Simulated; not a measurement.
# HgTe: computed properties

These are results of an electronic-structure code, DFT PBE+D3(BJ), scalar-relativistic, plane waves, PAW, not measurements.

Settings: cutoff 420 eV, Γ-centred mesh 12×12×4 on the computed 6-atom cell, Gaussian smearing of 0.02 eV; no spin polarisation.

The structure is relaxed at this level of theory with its symmetry kept. This form isn't the usual stable structure of the compound.

```cif
data_structure
_symmetry_space_group_name_H-M 'P3_121'
_symmetry_Int_Tables_number 152
_cell_length_a 4.5234
_cell_length_b 4.5234
_cell_length_c 10.2530
_cell_angle_alpha 90.000
_cell_angle_beta 90.000
_cell_angle_gamma 120.000
_cell_volume 181.68
loop_
_atom_site_label
_atom_site_type_symbol
_atom_site_symmetry_multiplicity
_atom_site_Wyckoff_symbol
_atom_site_fract_x
_atom_site_fract_y
_atom_site_fract_z
_atom_site_occupancy
Hg1 Hg 3 a 0.34860 0.34860 0.00000 1
Te1 Te 3 b 0.45631 0.45631 0.50000 1
```

* Space group: P3_121 (No. 152)
* Volume per atom: 30.28 Å³
* Kohn–Sham band gap: 0.43 eV
* Löwdin character of the top 1 eV of the valence band: Te 5p 84 %, unprojected 5 %
* Löwdin character of the lowest 1 eV of the conduction band: Te 5p 51 %, Hg 6s 30 %, unprojected 14 %
* Bader charges (e): Hg (3 in the cell) 0.10, Te (3 in the cell) -0.10

Spin-orbit coupling is left out, which matters for the bands of heavy elements.

Run time: a run of the PBE+D3(BJ) single point behind this (6 atoms in its input) took 6.3 min (wall time) on one thread of Intel Xeon Platinum 8259CL (Skylake/Cascade Lake), with a peak memory of 1.6 GiB. Launch command: `dft run input.yaml --threads 1 --pin off --max-ram 2560MiB --backend cpu --events-out ev --progress --plain --runs-dir out`. The host was shared, so the time is rough. The program was a development build.
